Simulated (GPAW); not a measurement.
Mo2SeS3:

```
Mo Se S
1.0
     3.21728    0.00000    0.00000
    -1.60864    2.78625    0.00000
     0.00000    0.00000   13.09157
Mo Se S
2 1 3
Direct
  0.00000 0.00000 0.25673
  0.33333 0.66667 0.74772
  0.33333 0.66667 0.12667
  0.33333 0.66667 0.37353
  0.00000 0.00000 0.62992
  0.00000 0.00000 0.86545
```

The cell comes from a database or a generator and needn't be the stable form of this composition.

Base run:

```yaml
Program: GPAW 26.7.0
Functional: PBEsol
Potentials_or_basis: PAW data sets generated in the run's folder for this functional
Cutoff: 600 eV
Basis: pw
k_mesh: 6 × 6 × 2
Occupations: fermi-dirac, width 0.05 eV
Spin: no spin polarisation
```

Its results: band gap on the k mesh 0.78 eV, indirect (least direct gap 1.17 eV); pressure -3.2 GPa; largest force 0.155 eV/Å.

Question: After a change of settings the same cell gave: band gap on the k mesh 0.77 eV, indirect (least direct gap 1.17 eV); pressure -6.0 GPa; largest force 0.387 eV/Å. Which change was it?
A. k mesh from 6 × 6 × 2 to 7 × 7 × 2; hubbard terms from none to Mo d U = 2 eV
B. functional from PBEsol to LDA; potentials or basis from PAW data sets generated in the run's folder for this functional to the program's PAW data sets (release 1.2.1) made for this functional
C. k mesh from 6 × 6 × 2 to 10 × 10 × 2
D. k mesh from 6 × 6 × 2 to 7 × 7 × 2

Answer: B.

Caveats: this functional lacks dispersion, which binds the layers, so the pressure and a relaxed spacing across them are unreliable (some runs).

Not every run made on this cell is shown here.

Time and hardware: 11 timed runs behind this (inputs of 6 atoms) took 1.7 to 13 min of wall time each (median 4.6 min), on one thread of Arm Neoverse V1 or Arm Neoverse V2. Of these: PBEsol single point, 1.7 min; PBEsol band structure (2 runs), 4.3 to 4.7 min each; PBEsol+U band structure (6 runs), 4.3 to 7.7 min each; LDA band structure, 4.9 min. This isn't a like-for-like benchmark. The hosts were shared with other jobs, which can slow a run.
